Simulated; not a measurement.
## SnS under changes of volume

One of the cells (34.810 Å³/atom); the others are scaled copies at fixed shape and fractional positions:

```xyz
2
Lattice="0.0000 3.2651 3.2651 3.2651 0.0000 3.2651 3.2651 3.2651 0.0000" Properties=species:S:1:pos:R:3 pbc="T T T"
Sn    0.0000    0.0000    0.0000
S     1.6326    1.6326    1.6326
```

Measurements of this composition are mostly on another form, of space group No. 62.

* Program: an electronic-structure code
* Functional: PBEsol
* Potentials or basis: all-electron LAPW, scalar-relativistic
* Cutoff: 191 eV (chosen from the basis error)
* Basis error allowed: 0.001 eV/atom
* k mesh: 7 × 7 × 7
* Occupations: fermi-dirac, width 0.05 eV
* Spin: no spin polarisation

| volume (Å³/atom) | energy over the lowest point (meV/atom) | pressure (GPa) | gap on the mesh (eV) |
| --- | --- | --- | --- |
| 32.722 | 0.05 | 0.3 | 0.12 |
| 33.418 | 0.00 | -0.4 | 0.19 |
| 34.114 | 3.18 | -1.1 | 0.26 |
| 34.810 | 9.36 | -1.8 | 0.32 |
| 35.506 | 18.31 | -2.4 | 0.38 |
| 36.203 | 29.74 | -2.9 | 0.43 |
| 36.899 | ? | ? | ? |

Task: What does the run at 36.899 Å³/atom give?

Result: Energy over the lowest point 43.43 meV/atom; pressure -3.4 GPa; gap on the mesh 0.48 eV.

Worked out: A Birch-Murnaghan fit of order 3 (a polynomial in V^(-2/3)) to the other rows has its minimum at 33.08 Å³/atom with B0 = V·E''(V) = 37 GPa and B' = 3.2. It gives 43.48 meV/atom at 36.899 Å³/atom, against the run's 43.43, and -dE/dV = -3.4 GPa, against -3.4. A straight line through the other rows of the gap, of slope 3.08 eV per unit of ln V, extrapolates to 0.50 eV, against the run's 0.48.

Energies are extrapolated to zero smearing.

Caveats: spin-orbit coupling is left out, which moves the levels of the heavy elements; an odd mesh through Γ misses points on the zone boundary, where band edges often lie.

Time and hardware: 7 timed runs behind this (PBEsol single point; inputs of 2 atoms) took 6 to 6.6 s of wall time each (median 6.4 s), on one thread of AMD EPYC 7R43 (Zen 3). Launch command: `dft run input.yaml --threads 1 --pin off --max-ram 3072MiB --backend cpu --events-out ev --progress --plain --runs-dir out`. The hosts were shared, and the program was a development build.
